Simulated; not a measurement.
Runs of the program on Ga. It takes space group Cmcm (No. 63, orthorhombic). Conventional cell: a = 2.900 Å, b = 8.130 Å, c = 3.170 Å, α = 90.00°, β = 90.00°, γ = 90.00°. Ga (site symmetry m2m) has 8 Ga at 2.68 to 2.90 Å as nearest neighbours. This isn't the form of Ga at room conditions, which is orthorhombic.

| task | level | potentials or basis | spin | cell | k mesh | cutoff (eV) | pressure (GPa) | largest force (eV/Å) |
| --- | --- | --- | --- | --- | --- | --- | --- | --- |
| band structure | PBEsol | all-electron LAPW, scalar-relativistic | off | as given | 8 × 8 × 6 | 258 | -1.3 | 0.14 |
| relaxation of cell and atoms | PBEsol | all-electron LAPW, scalar-relativistic | off | relaxed to 10 GPa | 10 × 10 × 8 | - | 10.0 | - |
| relaxation of cell and atoms | PBEsol | all-electron LAPW, scalar-relativistic | off | relaxed to 5 GPa | 10 × 10 × 8 | - | 5.0 | - |
| band structure | LDA | all-electron LAPW, scalar-relativistic | off | as given | 10 × 10 × 8 | 258 | (a) | 0.20 |
| band structure | r2SCAN | all-electron LAPW, scalar-relativistic | off | as given | 10 × 10 × 8 | 257 | -1.7 | 0.24 |
| band structure | PBEsol | all-electron LAPW, relativistic spinors | SOC, no magnetisation | as given | 8 × 8 × 6 | 258 | -1.3 | 0.14 |
| relaxation of cell and atoms | PBEsol | all-electron LAPW, scalar-relativistic | off | relaxed | 10 × 10 × 8 | - | 0.0 | - |
| relaxation of cell and atoms | PBEsol | all-electron LAPW, scalar-relativistic | off | relaxed to 30 GPa | 10 × 10 × 8 | - | 30.0 | - |
| band structure | PBEsol | all-electron LAPW, scalar-relativistic | off | as given | 10 × 10 × 8 | 258 | -2.1 | 0.21 |
| single point | PBEsol | all-electron LAPW, scalar-relativistic | off | strain_shear_xy = 0 | 10 × 10 × 8 | 258 | -2.1 | 0.21 |
| relaxation of cell and atoms | PBEsol | all-electron LAPW, scalar-relativistic | off | relaxed to 20 GPa | 10 × 10 × 8 | - | 20.0 | - |

Alike in all rows: smearing fermi-dirac 0.05 eV; basis error allowed 0.001 eV/atom.

Task: Fill in the values left out.

Result: (a) -4.0.

Caveats: the k mesh is thin for a metal, which can move the energy by tens of meV per atom (some runs).

Wall-clock times with 2 atoms in the input: PBEsol single point, 22 s; PBEsol band structure (2 runs), 16 to 29 s each; LDA band structure, 35 s; r2SCAN band structure, 55 s; PBEsol cell relaxation (5 runs), 75 s to 2.4 min each; PBEsol band structure with spin-orbit coupling, 2.2 min. They ran on one thread of AMD EPYC 7R13 (Zen 3) or Intel Xeon Platinum 8375C (Ice Lake). Launch command: `dft run input.yaml --threads 1 --pin off --max-ram 3072MiB --backend cpu --events-out ev --progress --plain --runs-dir out`. Each time covers all that its run computed. The hosts were shared with other jobs. The program was a development build.
